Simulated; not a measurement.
## YCl3: field gradients at two levels of theory

Cell: an entry of the Crystallography Open Database (COD), taken as it stands.

Space group C2/m (No. 12); a = 6.9200, b = 11.9400, c = 6.4400 Å, β = 111.00°.

| site | Wyckoff | site symmetry | x | y | z |
| --- | --- | --- | --- | --- | --- |
| Y | 4g | 2 | 0.5000 | 0.6660 | 0.0000 |
| Cl3 | 4i | m | 0.2110 | 0.0000 | 0.2470 |
| Cl5 | 8j | 1 | 0.2290 | 0.1790 | 0.7600 |

One atom of each set is listed; the run and its k-mesh use a cell of 8 atoms with edges of 6.90, 6.90, 6.44 Å.

First run. Computed with an electronic-structure code: DFT, PBE, plane waves and PAW, scalar-relativistic, 420 eV cutoff, Γ-centred 6×6×6 k-points, Fermi–Dirac smearing 0.01 eV.

| site | V_zz (10²¹ V/m²) | η |
| --- | --- | --- |
| Y | -4.14 | 0.56 |
| Cl3 | -4.65 | 0.56 |
| Cl5 | -3.74 | 0.74 |

Second run. The same atoms and settings, except that the functional is r2SCAN and the cutoff is 500 eV.

Task: What does the second run give?

Result: 

```json
{"site": "Y", "V_zz": "-4.15", "η": "0.55", "change of V_zz": "-0.01"}
{"site": "Cl3", "V_zz": "-4.24", "η": "0.63", "change of V_zz": "+0.41"}
{"site": "Cl5", "V_zz": "-3.35", "η": "0.83", "change of V_zz": "+0.39"}
```

The largest change of V_zz is on Cl3, from -4.65 to -4.24. In per cent, |V_zz| changes by 0 on Y, -10 to -9 on Cl (all sites that start above 0.5).

Without spin–orbit coupling (the program notes it for Y) the gradients can shift by some per cent, and by up to a factor of two, as the program warns.
For the first run: The largest force is 0.4 eV/Å, so the atoms aren't at the calculated equilibrium and relaxing them would move these values.
For the second run: The largest force is 0.5 eV/Å, so the atoms aren't at the calculated equilibrium and relaxing them would move these values.

Of two timed runs behind this (inputs of 8 atoms), the shorter took 40 s of wall time and the longer 95 s, on one thread of Arm Neoverse V2. Launch command: `dft run input.yaml --threads 1 --pin off --max-ram 3072MiB --backend cpu --events-out ev --progress --plain --runs-dir out`. The hosts were shared, so the times are rough. The program was a development build.
